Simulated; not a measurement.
**Li2Sn5: field gradients at two levels of theory**

Cell: a computed structure from the Materials Project (it need not be an observed phase), ions relaxed with PBE at fixed cell.

Space group P4/mbm (No. 127); a = 10.2924, c = 3.1072 Å.

| site | Wyckoff | site symmetry | x | y | z |
| --- | --- | --- | --- | --- | --- |
| Li | 4h | m.2m | 0.8254 | 0.3254 | 0.5000 |
| Sn5 | 8i | m.. | 0.7953 | 0.0685 | 0.0000 |
| Sn9 | 2d | m.mm | 0.0000 | 0.5000 | 0.0000 |

One atom of each set is listed.

First run. Computed with an electronic-structure code: DFT, PBE, plane waves and PAW, scalar-relativistic, 420 eV cutoff, Γ-centred 4×4×11 k-points, Fermi–Dirac smearing 0.05 eV.

```json
{"site": "Li", "V_zz (10²¹ V/m²)": "0.031", "η": "0.82"}
{"site": "Sn5", "V_zz (10²¹ V/m²)": "6.06", "η": "0.10"}
{"site": "Sn9", "V_zz (10²¹ V/m²)": "8.71", "η": "0.82"}
```

Second run. The same atoms and settings, except that the functional is r2SCAN and the cutoff is 500 eV.

Question: Given the first result, estimate the second.

Answer: 

| site | V_zz | η | change of V_zz |
| --- | --- | --- | --- |
| Li | -0.032 | 0.82 | – |
| Sn5 | 6.67 | 0.14 | +0.61 |
| Sn9 | 9.69 | 0.90 | +0.98 |

The largest change of V_zz along a kept axis is on Sn9, from 8.71 to 9.69. In per cent, |V_zz| changes by +10 to +11 on Sn (all sites that start above 2). On Li the largest principal value lies along another axis in the second run, so the two V_zz can't be compared directly. Isomer shifts (Sn against SnO₂, from the density at the nucleus and a line fitted to measured compounds for each functional; the lines scatter by about 0.1 mm/s, so smaller changes between functionals mean little): Sn5 2.47 → 2.41 mm/s; Sn9 2.33 → 2.29 mm/s.

The run finds no gap above 0.1 eV (a metal, or nearly one), so the gradients can move by 10 % or more with the k-mesh. Without spin–orbit coupling (the program notes it for Sn) the gradients can shift by some per cent, and by up to a factor of two, as the program warns.
For the second run: With these PAW files V_zz is typically within 2 to 3 % of all-electron values, but misses above 10 % occur on Sn.

Time and hardware: of two timed runs behind this (inputs of 14 atoms), the shorter needed 4.5 min of wall time and the longer 5.2 min, on one thread of Arm Neoverse V1. Launch command: `dft run input.yaml --threads 1 --pin off --max-ram 3072MiB --backend cpu --events-out ev --progress --plain --runs-dir out`. The hosts were shared, and the program was a development build.
